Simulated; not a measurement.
# Rb₂HfF₆: relaxation

Run with:

```bash
dft run input.yaml --threads 2 --pin off --max-ram 2560MiB --backend cpu --events-out ev --progress --plain --runs-dir out
```

Input:

```yaml
crystal:
  lattice:
    - [6.124648, 0.0, 0.0]
    - [-3.062324, 5.304101, 0.0]
    - [0.0, 0.0, 4.807659]
  atoms:
    - { symbol: Hf, position: [0.0, 0.0, 0.0] }
    - { symbol: F, position: [0.167, 0.833, 0.206] }
    - { symbol: F, position: [0.167, 0.334, 0.206] }
    - { symbol: F, position: [0.666, 0.833, 0.206] }
    - { symbol: F, position: [0.833, 0.167, 0.794] }
    - { symbol: F, position: [0.334, 0.167, 0.794] }
    - { symbol: F, position: [0.833, 0.666, 0.794] }
    - { symbol: Rb, position: [0.3333, 0.6667, 0.691] }
    - { symbol: Rb, position: [0.6667, 0.3333, 0.309] }
  symmetry: { tolerance: 0.0003 }
kpoints:
  mp_grid: { grid: [6, 6, 4], shift: [0, 0, 0] }
magnetization:
  spin_polarized: false
scf:
  occupations: { method: fermi_dirac, width: 0.05 }
  lower_state_search: "off"
hamiltonian:
  pseudopotentials: { kind: paw }
  xc: r2scan
basis:
  ecutwfc: 500
  fft_grid_basis: typed
relax:
  max_steps: 60
  cell: { p_target: 0.0 }
output:
  forces: true
  stress: true
  eigenvalues: true
  bader: true
  populations: true
  elf: true
  write_potential: true
  volumetric_format: npy
  dos:
    e_range: [-12, 8]
    de: 0.05
    projected: { site_lists: { F: [F], Hf: [Hf], Rb: [Rb] } }
  write_density: true
checkpoint:
  read: saved_state
```

Origin of the cell: a database entry, scaled a little.

The saved state is a converged single point of the same cell.

Steps («new basis» is an SCF on plane waves selected anew at the same cell):

```tsv
step	ΔF (meV/atom)	max force component (eV/Å)	P (GPa)	volume (Å³)	SCF iterations	step was
1	0.0	0.715	-2.00	156.18	6	accepted
2	-30.0	0.263	-0.61	154.41	8	accepted
3	-34.4	0.031	-0.08	154.20	7	accepted
4	-34.5	0.006	-0.02	154.02	7	accepted
5	-34.4	0.005	-0.01	154.02	5	new basis
```

Step 1, with forces in eV/Å:

```xyz
9
Lattice="6.125 0.000 0.000 -3.062 5.304 0.000 0.000 0.000 4.808" Properties=species:S:1:pos:R:3:forces:R:3 pbc="T T T" step=1
Hf    0.000    0.000    0.000    0.000    0.000    0.000
F    -1.528    4.418    0.990   -0.619    0.358    0.296
F     0.000    1.772    0.990    0.000   -0.715    0.296
F     1.528    4.418    0.990    0.619    0.358    0.296
F     4.590    0.886    3.817    0.619   -0.358   -0.296
F     1.534    0.886    3.817   -0.619   -0.358   -0.296
F     3.062    3.533    3.817    0.000    0.715   -0.296
Rb    0.000    3.536    3.322    0.000    0.000    0.058
Rb    3.062    1.768    1.486    0.000    0.000   -0.058
```

Step 2, with forces in eV/Å:

```xyz
9
Lattice="6.128 0.000 0.000 -3.064 5.307 0.000 0.000 0.000 4.748" Properties=species:S:1:pos:R:3:forces:R:3 pbc="T T T" step=2
Hf    0.000    0.000    0.000    0.000    0.000    0.000
F    -1.630    4.479    1.137    0.014   -0.008   -0.263
F     0.000    1.656    1.137    0.000    0.016   -0.263
F     1.630    4.479    1.137   -0.014   -0.008   -0.263
F     4.694    0.828    3.611   -0.014    0.008    0.263
F     1.434    0.828    3.611    0.014    0.008    0.263
F     3.064    3.651    3.611    0.000   -0.016    0.263
Rb    0.000    3.538    3.373    0.000    0.000   -0.103
Rb    3.064    1.769    1.376    0.000    0.000    0.103
```

Step 3, with forces in eV/Å:

```xyz
9
Lattice="6.113 0.000 0.000 -3.057 5.294 0.000 0.000 0.000 4.765" Properties=species:S:1:pos:R:3:forces:R:3 pbc="T T T" step=3
Hf    0.000    0.000    0.000    0.000    0.000    0.000
F    -1.604    4.456    1.097   -0.018    0.010   -0.009
F     0.000    1.677    1.097    0.000   -0.020   -0.009
F     1.604    4.456    1.097    0.018    0.010   -0.009
F     4.661    0.839    3.667    0.018   -0.010    0.009
F     1.453    0.839    3.667   -0.018   -0.010    0.009
F     3.057    3.617    3.667    0.000    0.020    0.009
Rb    0.000    3.529    3.303    0.000    0.000    0.031
Rb    3.057    1.765    1.462    0.000    0.000   -0.031
```

Step 5, with forces in eV/Å:

```xyz
9
Lattice="6.107 0.000 0.000 -3.053 5.289 0.000 0.000 0.000 4.769" Properties=species:S:1:pos:R:3:forces:R:3 pbc="T T T" step=5
Hf    0.000    0.000    0.000    0.000    0.000    0.000
F    -1.602    4.451    1.098   -0.005    0.003   -0.005
F     0.000    1.676    1.098    0.000   -0.005   -0.005
F     1.602    4.451    1.098    0.005    0.003   -0.005
F     4.656    0.838    3.670    0.005   -0.003    0.005
F     1.451    0.838    3.670   -0.005   -0.003    0.005
F     3.053    3.613    3.670    0.000    0.005    0.005
Rb    0.000    3.526    3.321    0.000    0.000    0.005
Rb    3.053    1.763    1.448    0.000    0.000   -0.005
```

| Quantity | Value |
| --- | --- |
| Free energy lowered by | 34.4 meV/atom |
| Volume change | -1.38 % |
| Final pressure | -0.01 GPa |
| Relaxation steps listed | 5 |
| Gap on the mesh | 8.19 eV |

Caveats: no spin-orbit coupling, though heavy elements are present; the relaxation held the start's symmetry, so the end may be a saddle point.

It ran for 120 s on 2 threads of Intel(R) Xeon(R) Platinum 8259CL CPU @ 2.50GHz (Skylake/Cascade Lake) (shared host), peak memory 0.93 GiB, from a saved density.
